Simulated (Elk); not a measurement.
**Magneto-optics of MnSe (P63/mmc)**

```xyz
4
Lattice="3.8594 0.0000 0.0000 -1.9297 3.3423 0.0000 0.0000 0.0000 5.9724" Properties=species:S:1:pos:R:3 pbc="T T T"
Mn    0.0000    0.0000    0.0000
Mn    0.0000    0.0000    2.9862
Se    1.9297    1.1141    1.4931
Se    0.0000    2.2282    4.4793
```

The geometry is a structure from the Materials Project, held fixed and not relaxed.

Functional, mesh and filling: PBE, 9×9×5 k mesh, Fermi–Dirac smearing of 0.05 eV. Elk is version 11.2.3 with local patches, all-electron APW+lo. Site moments are integrated in spheres about the atoms. Seed fields start moments on Mn1↑, Mn2↑.

Spin–orbit coupling is on, with moments along z. The ground state is converged again, to looser thresholds, on a 13×13×8 mesh, where the moments are read and the optical conductivity of independent particles is summed with a Lorentzian width of 0.3 eV and a Drude term of the same width. θ + iε = −σxy/(σxx √(1 + 4πiσxx/ω)) for light along z, polarised along x, and the spin magnetisation along +z, which has the majority spins' angular momentum along −z.

Site moments (μB): Mn1 3.98, Mn2 3.98, Se3 0.06, Se4 0.06. Cell moment 8.64 μB. Orbital moments in the spheres (μB, signed like the spin moments): Mn1 +0.013, Mn2 +0.013, Se3 -0.004, Se4 -0.004.

Question: Where is the Kerr rotation largest under 7 eV, and what does the spectrum look like?

Answer: -0.48° at 3.8 eV.
```json
{"ħω (eV)": "0.50", "rotation θ (°)": "-0.265", "ellipticity ε (°)": "+0.090", "Re σxx (10¹⁵ s⁻¹)": "3.29", "ω Im σxy (10³⁰ s⁻²)": "+0.080"}
{"ħω (eV)": "0.80", "rotation θ (°)": "-0.298", "ellipticity ε (°)": "-0.011", "Re σxx (10¹⁵ s⁻¹)": "2.76", "ω Im σxy (10³⁰ s⁻²)": "+0.107"}
{"ħω (eV)": "1.10", "rotation θ (°)": "-0.316", "ellipticity ε (°)": "-0.103", "Re σxx (10¹⁵ s⁻¹)": "2.08", "ω Im σxy (10³⁰ s⁻²)": "+0.091"}
{"ħω (eV)": "1.40", "rotation θ (°)": "-0.205", "ellipticity ε (°)": "-0.280", "Re σxx (10¹⁵ s⁻¹)": "1.73", "ω Im σxy (10³⁰ s⁻²)": "+0.064"}
{"ħω (eV)": "1.70", "rotation θ (°)": "-0.004", "ellipticity ε (°)": "-0.119", "Re σxx (10¹⁵ s⁻¹)": "1.59", "ω Im σxy (10³⁰ s⁻²)": "+0.018"}
{"ħω (eV)": "2.00", "rotation θ (°)": "-0.045", "ellipticity ε (°)": "-0.052", "Re σxx (10¹⁵ s⁻¹)": "1.63", "ω Im σxy (10³⁰ s⁻²)": "+0.015"}
{"ħω (eV)": "2.29", "rotation θ (°)": "-0.066", "ellipticity ε (°)": "+0.017", "Re σxx (10¹⁵ s⁻¹)": "1.78", "ω Im σxy (10³⁰ s⁻²)": "-0.006"}
{"ħω (eV)": "2.59", "rotation θ (°)": "-0.099", "ellipticity ε (°)": "+0.072", "Re σxx (10¹⁵ s⁻¹)": "2.11", "ω Im σxy (10³⁰ s⁻²)": "-0.044"}
{"ħω (eV)": "2.89", "rotation θ (°)": "-0.202", "ellipticity ε (°)": "+0.069", "Re σxx (10¹⁵ s⁻¹)": "2.67", "ω Im σxy (10³⁰ s⁻²)": "-0.064"}
{"ħω (eV)": "3.19", "rotation θ (°)": "-0.292", "ellipticity ε (°)": "+0.120", "Re σxx (10¹⁵ s⁻¹)": "3.08", "ω Im σxy (10³⁰ s⁻²)": "-0.107"}
{"ħω (eV)": "3.49", "rotation θ (°)": "-0.463", "ellipticity ε (°)": "-0.041", "Re σxx (10¹⁵ s⁻¹)": "3.48", "ω Im σxy (10³⁰ s⁻²)": "+0.077"}
{"ħω (eV)": "3.79", "rotation θ (°)": "-0.479", "ellipticity ε (°)": "-0.195", "Re σxx (10¹⁵ s⁻¹)": "3.95", "ω Im σxy (10³⁰ s⁻²)": "+0.352"}
{"ħω (eV)": "4.09", "rotation θ (°)": "-0.390", "ellipticity ε (°)": "-0.391", "Re σxx (10¹⁵ s⁻¹)": "4.47", "ω Im σxy (10³⁰ s⁻²)": "+0.769"}
{"ħω (eV)": "4.39", "rotation θ (°)": "-0.226", "ellipticity ε (°)": "-0.420", "Re σxx (10¹⁵ s⁻¹)": "4.83", "ω Im σxy (10³⁰ s⁻²)": "+0.843"}
{"ħω (eV)": "4.69", "rotation θ (°)": "-0.203", "ellipticity ε (°)": "-0.404", "Re σxx (10¹⁵ s⁻¹)": "4.95", "ω Im σxy (10³⁰ s⁻²)": "+0.832"}
{"ħω (eV)": "4.99", "rotation θ (°)": "-0.162", "ellipticity ε (°)": "-0.528", "Re σxx (10¹⁵ s⁻¹)": "4.97", "ω Im σxy (10³⁰ s⁻²)": "+0.973"}
{"ħω (eV)": "5.29", "rotation θ (°)": "+0.084", "ellipticity ε (°)": "-0.556", "Re σxx (10¹⁵ s⁻¹)": "4.92", "ω Im σxy (10³⁰ s⁻²)": "+0.661"}
{"ħω (eV)": "5.59", "rotation θ (°)": "+0.153", "ellipticity ε (°)": "-0.383", "Re σxx (10¹⁵ s⁻¹)": "4.85", "ω Im σxy (10³⁰ s⁻²)": "+0.282"}
{"ħω (eV)": "5.89", "rotation θ (°)": "+0.146", "ellipticity ε (°)": "-0.351", "Re σxx (10¹⁵ s⁻¹)": "4.83", "ω Im σxy (10³⁰ s⁻²)": "+0.226"}
{"ħω (eV)": "6.19", "rotation θ (°)": "+0.178", "ellipticity ε (°)": "-0.298", "Re σxx (10¹⁵ s⁻¹)": "4.72", "ω Im σxy (10³⁰ s⁻²)": "+0.065"}
{"ħω (eV)": "6.49", "rotation θ (°)": "+0.192", "ellipticity ε (°)": "-0.326", "Re σxx (10¹⁵ s⁻¹)": "4.65", "ω Im σxy (10³⁰ s⁻²)": "+0.091"}
{"ħω (eV)": "6.78", "rotation θ (°)": "+0.254", "ellipticity ε (°)": "-0.224", "Re σxx (10¹⁵ s⁻¹)": "4.81", "ω Im σxy (10³⁰ s⁻²)": "-0.140"}
```

Elk makes no search for lower states. An unnamed-code run of the same cell ends with similar spin moments, but no second code checked the orbital moments or the optical spectrum, which moves with the basis, the empty states and the mesh. These are results for the start and cell typed. The real compound can order otherwise, in a larger cell, or not at all, since semilocal functionals at zero temperature often overstate magnetism.

Time and hardware: the Elk run behind this (4 atoms in its input) took 9.6 min (wall time) on 2 threads of Arm Neoverse V1. Command: `OMP_NUM_THREADS=2 elk`. The host was shared, so the time is rough.
